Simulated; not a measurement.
Density of states of CrB2 (P6/mmm, a = 2.959 Å, b = 2.959 Å, c = 3.030 Å, α = 90.00°, β = 90.00°, γ = 120.00°), in states per eV and primitive cell, averaged over bins of 0.5 eV. All numbers below come from an electronic-structure code, DFT PBE, scalar-relativistic, plane waves, PAW.

Cutoff 420 eV; k points 18×18×14 on the computed 3-atom cell (Γ-centred); Gaussian smearing, width 0.10 eV; collinear spin from starting moments 1.1 0 0 μB.

The cell is relaxed at this level. The states (both spins) are summed by tetrahedra on a 27×27×21 mesh at the self-consistent density. Energies are bin centres; the table starts no lower than −8 eV and ends at 6 eV, or lower where the solved bands end.

It is a metal at this level.

```
E − E_F (eV) total Cr 3d up Cr 3d down B 2p up B 2p down B 2s up B 2s down
       -7.80   0.60      0.06        0.05     0.19       0.19     0.05       0.05
       -7.30   0.67      0.07        0.05     0.23       0.22     0.04       0.04
       -6.80   0.80      0.08        0.07     0.27       0.28     0.03       0.04
       -6.30   0.94      0.11        0.08     0.33       0.32     0.03       0.03
       -5.80   1.08      0.15        0.11     0.38       0.36     0.03       0.03
       -5.30   1.30      0.20        0.14     0.44       0.44     0.02       0.02
       -4.80   1.42      0.25        0.17     0.46       0.48     0.01       0.01
       -4.30   1.82      0.44        0.23     0.56       0.53     0.01       0.01
       -3.80   1.91      0.57        0.42     0.38       0.51     0.00       0.00
       -3.30   1.17      0.41        0.32     0.16       0.27     0.00       0.00
       -2.80   0.95      0.39        0.31     0.12       0.13     0.00       0.00
       -2.30   0.82      0.29        0.36     0.06       0.09     0.00       0.00
       -1.80   0.59      0.18        0.32     0.02       0.06     0.00       0.00
       -1.30   0.72      0.44        0.20     0.05       0.03     0.00       0.00
       -0.80   1.07      0.68        0.27     0.07       0.03     0.00       0.00
       -0.30   2.10      1.36        0.51     0.16       0.05     0.02       0.00
        0.20   2.08      1.25        0.52     0.21       0.06     0.02       0.00
        0.70   1.40      0.39        0.70     0.15       0.13     0.02       0.01
        1.20   2.52      0.50        1.46     0.24       0.23     0.04       0.03
        1.70   2.21      0.41        1.25     0.19       0.25     0.05       0.04
        2.20   1.33      0.34        0.51     0.16       0.19     0.06       0.05
        2.70   1.08      0.29        0.35     0.15       0.14     0.06       0.05
        3.20   1.01      0.13        0.36     0.18       0.18     0.02       0.08
        3.70   0.67      0.10        0.13     0.18       0.16     0.01       0.02
        4.20   0.64      0.08        0.13     0.16       0.17     0.01       0.02
        4.70   0.57      0.06        0.10     0.16       0.16     0.01       0.01
        5.20   0.56      0.05        0.08     0.18       0.18     0.01       0.01
        5.70   0.71      0.06        0.07     0.24       0.22     0.02       0.02
```

The columns after the total are the main Löwdin projections on the occupied valence shells of the potentials; 2 others are left out. The rest of the total lies in those, in shells that are empty in the free atom, which aren't projected, and between the atoms.

Only parallel moments were tried here.

Only this magnetic start was tried.

Cost: 1 run of about 0.45 core-minutes, on Intel Xeon 6975P-C (Granite Rapids) (shared hosts).